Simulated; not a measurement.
Debugging a comparison of functionals at one structure of GaAs, space group Pmm2 (the DFT code, driven from Python).

`gaas.cif`
```cif
data_GaAs
_cell_length_a 2.675063
_cell_length_b 5.269478
_cell_length_c 2.822100
_cell_angle_alpha 90.00000
_cell_angle_beta 90.00000
_cell_angle_gamma 90.00000
_symmetry_space_group_name_H-M 'P 1'
_symmetry_Int_Tables_number 1
loop_
_symmetry_equiv_pos_as_xyz
'x, y, z'
loop_
_atom_site_label
_atom_site_type_symbol
_atom_site_fract_x
_atom_site_fract_y
_atom_site_fract_z
Ga1 Ga    0.000000    0.500000    0.649387
As2 As    0.000000    0.000000    0.000613
```

Script `xc.py`:
```python
import warnings

import dft as az
from ase.io import read

warnings.simplefilter("ignore", az.DeckWarning)

atoms = read("gaas.cif")
structure = az.Crystal.from_ase(atoms)

setup = (
    structure.calculation()
    .kpoints(8, 4, 8)
    .occupations("fixed")
    .forces()
    .stress()
)

rows = []
for value in ["pbesol", "r2scan", "pbe", "blyp", "revpbe"]:
    summary = setup.functional(value).run().report
    rows.append((value, summary["free_energy_ev"] / len(summary["lattice"]["sites"]), summary["n_iterations"], sum(summary["stress_gpa"][i][i] for i in range(3)) / 3, max(abs(f) for row in summary["forces_ev_ang"] for f in row), summary["n_kpoints"]))

print("  functional   F/atom (eV)    iterations       P (GPa)  max component (eV/A)      k-points")
for row in rows:
    print(f"{str(row[0]):>12s}  {row[1]:12.5f}  {row[2]:12d}  {row[3]:12.3f}  {row[4]:20.4f}  {row[5]:12d}")
```

Output of `python xc.py`:
```text
RunWarning: iter 1: σ=0 fill of 14 bands saw a band overlap (occupied 13.9004 eV > unoccupied 8.0437 eV) — on an unconverged iterate often a transient of an unconverged empty band; one that stands at the close is told there (band_overlap_at_count); if the run fails to converge, the spectrum is likely genuinely metallic at σ=0 — use a smearing of finite width or the tetrahedron method (which not every kind of run takes: see the entry of scf.occupations.method in the input reference), with at least one empty band (raise scf.n_extra_bands, or leave it out; where the count is already the smallest k-point's plane-wave count, raise basis.ecutwfc first)
RunWarning: the bands overlap at the fill by count (14 filled at each k-point of a channel): the highest filled level, 14.139863 eV at k-index 0, stands 6.1589 eV over the lowest empty one, 7.980974 eV at k-index 4, so that a fill of the lowest levels lies lower and no gap is reported. A metal, or a carrier in a host's bands, wants a smearing of finite width or the tetrahedron method (`scf.occupations.method`). A defect's level that its images broaden is meant whole, and this fill is then the right one; a shifted mesh or single k-points narrow the overlap
Traceback (most recent call last):
  File "xc.py", line 21, in <module>
    summary = setup.functional(value).run().report
              ~~~~~~~~~~~~~~~~~~~~~~~~~~~^^
  ...
dft.NonConvergedError: did not converge after 100 iterations: dr2 = 4.66e-5 (threshold 1.00e-7), under the density mixer `msr1`, which `scf.mixing.algorithm: auto` chose by the deck's other keys (type `scf.mixing.algorithm: msr1` to keep it); at k-index 59, counted from 0 in this SCF's own list of k-points, the highest band that the last eigensolve's fill by count filled, 8.445033 eV, and the lowest that it left empty, 8.445343 eV, lay 3.096e-4 eV apart, the closest at any k-point: where those lie closer than the levels still move from one iteration to the next, and no symmetry of the run holds them equal, such a fill need not settle, and opposed starting moments at zero total moment, or else a narrow smearing, may settle it (`scf.occupations.method`, Limitations, in the input reference); raise `scf.max_iter`, which need not help a stalled SCF, or adjust the mixing (`scf.mixing`) or, under a smearing, its width (`scf.occupations.width`, in either direction: another width is another result); this SCF holds its density and magnetisation to the symmetry operations that it keeps, and cannot end on a state that breaks one of them: if the state sought breaks one, re-run with [...]
```
(Warnings from the package without file and line, shortened, repeats left out; library frames cut from the traceback.)

Find the fault and give the corrected script.

The fault: fixed occupations, though the bands overlap at this level of theory. Mended:

```diff
--- before
+++ after
@@ -13,3 +13,3 @@
     .kpoints(8, 4, 8)
-    .occupations("fixed")
+    .occupations("fermi_dirac", width=0.1)
     .forces()
```

The mended script runs so:

```console
$ python xc.py
  functional   F/atom (eV)    iterations       P (GPa)  max component (eV/A)      k-points
      pbesol   -4278.02245             7        -3.979                0.0519            75
      r2scan   -4327.25981             8        -2.759                0.1056            75
         pbe   -4319.48114             7        -0.464                0.0392            75
        blyp   -4329.60389             8         5.379                0.0613            75
      revpbe   -4323.54275             7         0.778                0.0318            75
```

Reading the output:
- BLYP can be off by several per cent in the lattices of metals, and by several GPa in the pressure at a fixed cell.
- The mesh is modest for a metal, so energies can be off by several to tens of meV an atom and pressures by half a GPa or more; differences at equal mesh fare better.
- Pressure is positive in compression.
- This cell is a computed structure, which may not be the phase found in nature.
- Total energies of different functionals can't be compared; pressures, moments and gaps at this one structure can.
- Timing: 28 s on 1 thread of Arm Neoverse V2, on a shared host, peak memory 0.59 GiB.
